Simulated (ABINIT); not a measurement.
SnS:

```
Sn S
1.0
     2.07400   -5.74000    0.00000
     2.07400    5.74000    0.00000
     0.00000    0.00000    4.17700
Sn S
2 2
Direct
  0.12000 0.88000 0.75000
  0.88000 0.12000 0.25000
  0.34900 0.65100 0.75000
  0.65100 0.34900 0.25000
```

Measurements of this composition are mostly on another form, of space group No. 62.

Base run:

| Property | Result |
| --- | --- |
| Program | ABINIT 10.8.3 (patched build) |
| Functional | WC |
| Potentials or basis | JTH PAW PBE v2.0 |
| Cutoff | 707 eV |
| k mesh | 7 × 7 × 7 |
| Occupations | fermi-dirac, width 0.05 eV |
| Spin | no spin polarisation |

Its results: band gap on the k mesh 0.79 eV, indirect (least direct gap 0.92 eV); pressure -4.4 GPa; largest force 0.452 eV/Å.

The run is repeated on the same cell with these changes: functional from WC to PW91. What comes out?

Band gap on the k mesh 0.86 eV, indirect (least direct gap 0.99 eV); pressure -1.7 GPa; largest force 0.408 eV/Å.

PW91 binds less tightly than WC, so the same cell stands under more pressure.

Caveats: the PAW data sets were made with another functional, which shifts forces and pressure a little; spin-orbit coupling is left out, which moves the levels of the heavy elements; an odd mesh through Γ misses points on the zone boundary, where band edges often lie; the cell was measured hot, at 905 K.

Wall times with 4 atoms in the input: WC single point, 6.4 min; PW91 single point, 6.9 min. They ran on one thread of Intel Xeon Platinum 8259CL (Skylake/Cascade Lake). Launch command: `abinit run.abi > log 2>&1`. This isn't a like-for-like benchmark. The hosts were shared with other jobs.
